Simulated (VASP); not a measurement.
# VASP 6.6.1 run: HCl

INCAR

```
ENCUT = 520
EDIFF = 1E-7
ISIF = 2
ISMEAR = -1
LREAL = .FALSE.
SIGMA = 0.02
NSW = 0
LCHARG = .FALSE.
GGA = PE
LASPH = .TRUE.
IBRION = -1
NELM = 84
NBANDS = 11
NELECT = 8.02
PREC = Accurate
LWAVE = .FALSE.
```

KPOINTS

```
KPOINTS created by Atomic Simulation Environment
0
Gamma
10 10 10
0 0 0
```

POSCAR

```
H  Cl
 1.0000000000000000
     0.0000000000000000    3.4081898358000000    3.4083410983000002
     1.4783768089000000    0.0000000000000000    3.4083410983000002
     1.4783768089000000    3.4081898358000000    0.0000000000000000
 H   Cl
   1   1
Cartesian
  0.0000000000000000  0.0000000000000000  0.0000000000000000
  1.4783768089000000  3.4081898358000000  3.4083410983000011
```

The recommended PBE PAW datasets give the neutral cell 8 valence electrons.

Command

```
mpirun -np 1 vasp_std
```

Problem. Predict the outcome of this run.

Solution. It converged. Results: pressure 6.5 GPa.

OSZICAR

```
N       E                     dE             d eps       ncg     rms          rms(c)
DAV:   1     0.296507688233E+02    0.29651E+02   -0.32682E+03  3794   0.579E+02
DAV:   2    -0.387784040628E+01   -0.33529E+02   -0.32527E+02  4635   0.114E+02
DAV:   3    -0.550962574836E+01   -0.16318E+01   -0.16293E+01  4721   0.268E+01
DAV:   4    -0.552020445755E+01   -0.10579E-01   -0.10578E-01  4688   0.253E+00
DAV:   5    -0.552031506427E+01   -0.11061E-03   -0.11061E-03  4850   0.243E-01    0.600E+00
DAV:   6    -0.547653022681E+01    0.43785E-01   -0.10847E-01  4377   0.150E+00    0.384E+00
DAV:   7    -0.548030810743E+01   -0.37779E-02   -0.59236E-02  4461   0.125E+00    0.873E-01
DAV:   8    -0.548054893177E+01   -0.24082E-03   -0.52566E-03  4468   0.375E-01    0.114E-01
DAV:   9    -0.548060052776E+01   -0.51596E-04   -0.11524E-04  4810   0.780E-02    0.573E-02
DAV:  10    -0.548063070460E+01   -0.30177E-04   -0.24941E-05  4200   0.344E-02    0.101E-02
DAV:  11    -0.548063395506E+01   -0.32505E-05   -0.26728E-06  4661   0.118E-02    0.376E-03
DAV:  12    -0.548063387765E+01    0.77419E-07   -0.92642E-08  4639   0.216E-03
   1 F= -.54806339E+01 E0= -.54804290E+01  d E =-.409714E-03
```

The cell is charged and sits in a uniform background.

On sound settings PBE gives a gap of 3.03 eV on its mesh and a pressure of 5.6 GPa for the intended cell.

The VASP run behind this (2 atoms in its input) took 61 s (wall time) on one MPI rank of Intel Xeon Platinum 8488C. The host was shared, so the time is rough.
